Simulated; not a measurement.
**TiAu: equation of state with PBEsol**

TiAu:

```
Au Ti
1.0
     3.25400    0.00000    0.00000
     0.00000    3.25400    0.00000
     0.00000    0.00000    3.25400
Au Ti
1 1
Direct
  0.00000 0.00000 0.00000
  0.50000 0.50000 0.50000
```

Measurements of this composition are mostly on another form, of space group No. 51.

* Program: an electronic-structure code
* Task: equation of state
* Functional: PBEsol
* Potentials or basis: all-electron LAPW, scalar-relativistic
* Basis error allowed: 0.0005 eV/atom
* k mesh: 8 × 8 × 8
* Occupations: fermi-dirac, width 0.05 eV
* Spin: no spin polarisation

```yaml
Equilibrium_volume: 16.65 Å³/atom
Bulk_modulus: 159 GPa
Pressure_derivative_of_the_bulk_modulus: 4.8
```

Energy against volume, from the lowest point:
```csv
volume (Å³/atom),energy (meV/atom)
16.194,6.23
16.538,0.00
16.883,1.16
17.228,8.87
17.572,22.41
17.917,41.11
18.261,64.39
```

All runs of the series together: 94 s on 1 thread of Arm Neoverse V2, on a shared host.

Spin-orbit coupling is left out, which matters for the levels of Au.
